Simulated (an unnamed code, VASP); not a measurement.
**One calculation of Mn, two programs**

INCAR

```
PREC = Accurate
ENCUT = 520
EDIFF = 1E-7
ISMEAR = 0
SIGMA = 0.15
LREAL = False
LASPH = True
NELM = 80
ALGO = Fast
ISIF = 2
LWAVE = False
LCHARG = False
GGA = PS
NBANDS = 20
```

Contents of KPOINTS:

```
regular mesh
0
Gamma
  21 21 12
```

POSCAR

```
Mn
1.0
    2.5581551436      0.0000000000      0.0000000000
   -1.2790775718      2.2154273412      0.0000000000
    0.0000000000      0.0000000000      4.1469808500
Mn
2
Direct
    0.6666666667      0.3333333333      0.7500000000
    0.3333333333      0.6666666667      0.2500000000
```

Input for the unnamed code:

```yaml
crystal:
  lattice:
    - [2.5581551436, 0.0, 0.0]
    - [-1.2790775718, 2.2154273412, 0.0]
    - [0.0, 0.0, 4.14698085]
  atoms:
    - { symbol: Mn, position: [0.6666666667, 0.3333333333, 0.75] }
    - { symbol: Mn, position: [0.3333333333, 0.6666666667, 0.25] }
basis:
  ecutwfc: 420
kpoints:
  mp_grid: { grid: [21, 21, 12] }
hamiltonian:
  xc: pbesol
scf:
  occupations: { method: gaussian, width: 0.15 }
output:
  forces: true
  stress: true
  eigenvalues: true
```

Change from the starting cell: strain +0.030 along x and y, +0.030 along z, atoms carried along.

Alike in both runs: task single point; functional PBEsol; k mesh 21 × 21 × 12; occupations gaussian, width 0.15 eV; no spin polarisation.

|  | VASP | unnamed code |
| --- | --- | --- |
| version | VASP 6.6.1 | unnamed code |
| potentials or method | VASP PAW PBE potentials, release 64 (Mn_pv) | scalar-relativistic, plane waves, PAW |
| plane-wave cutoff (eV) | 520 | 420 |
| valence electrons in the cell | 26 | 30 |

```tsv
	VASP	unnamed code	unnamed code less VASP
gap on the k mesh at the Fermi level (eV)	none	none	-
pressure (GPa)	-30.1	-30.2	-0.06
largest component of the traceless stress (GPa)	0.66	0.57	-0.091
```

A gap of «none» marks a metal or a gap that the smearing closes. The functional is the same, so the differences come from potentials, cutoffs and numerics. The two sets of potentials don't hold the same shells in valence.

Caveats: the cell as given lies far from equilibrium; so large a pressure means that the cell lies far from this level's equilibrium, or that cutoff or potentials fall short (VASP); the potentials were made for another functional, which shifts forces and pressure (VASP); the run has no spin polarisation. Spin polarisation is off, so any magnetic state and its effect on volume and gap are missing.
